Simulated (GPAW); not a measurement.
Wanted: an ASE script for a GPAW 26.7.0 run.

| Item | Value |
| --- | --- |
| Task | single point |
| Functional | PBE |
| Potentials or basis | GPAW PAW data sets (gpaw-data 1.2.1) |
| Cutoff | 600 eV |
| Basis | pw |
| k mesh | 11 × 11 × 6 |
| Occupations | fermi-dirac, width 0.05 eV |
| Spin | no spin polarisation |
| Maxiter | 150 |

Crystal: AgRh.

```
Ag Rh
1.0
     2.77759    0.00000    0.00000
    -1.38879    2.40546    0.00000
     0.00000    0.00000    4.80860
Ag Rh
1 1
Direct
  0.97271 0.99520 0.50345
  0.67133 0.31452 0.99114
```

The cell comes from a database or a generator and needn't be the stable form of this composition.

The cell isn't the ideal one: atoms moved at random, drawn with an rms of 0.05 Å.

One way to write it, as run:

run.py

```python
from ase import Atoms
from ase.dft.bandgap import bandgap
from ase.io import write
from ase.units import GPa
from gpaw import GPAW, PW

atoms = Atoms(['Ag', 'Rh'],
              cell=[[2.7775881998, 0.0, 0.0],
                    [-1.3887940999, 2.4054619423, 0.0],
                    [0.0, 0.0, 4.808602]],
              scaled_positions=[[-0.027288, -0.004797, 0.503449],
                                [0.671329, 0.314522, -0.008859]],
              pbc=True)

calc = GPAW(mode=PW(600),
            xc='PBE',
            kpts={'size': (11, 11, 6), 'gamma': True},
            occupations={'name': 'fermi-dirac', 'width': 0.05},
            nbands=29,
            convergence={'density': 1e-05, 'energy': 1e-05},
            maxiter=150,
            txt='gpaw.txt')
atoms.calc = calc
energy = atoms.get_potential_energy()
forces = atoms.get_forces()
stress = atoms.get_stress()
calc.write('gs.gpw')
write('result.traj', atoms)
print(f'Energy: {energy:.6f} eV')
print('Forces (eV/A):')
print(forces.round(4))
print('Stress (GPa):', (stress / GPa).round(3))
print('Fermi level:', round(calc.get_fermi_level(), 4), 'eV')
print(f'Gap: {bandgap(calc)[0]:.4f} eV, direct: {bandgap(calc, direct=True)[0]:.4f} eV')
```

Potentials or basis: GPAW PAW data sets (gpaw-data 1.2.1), pw.

Command:

```bash
$ OMP_NUM_THREADS=1 python run.py
```

It gave:

- Pressure: -1.3 GPa
- Largest force: 0.435 eV/Å
- Band gap on the k mesh: none (metal or under the smearing width)

It took 120 s on 1 thread of AMD EPYC 7B13 (Zen 3) (shared host), peak memory 0.4 GiB.
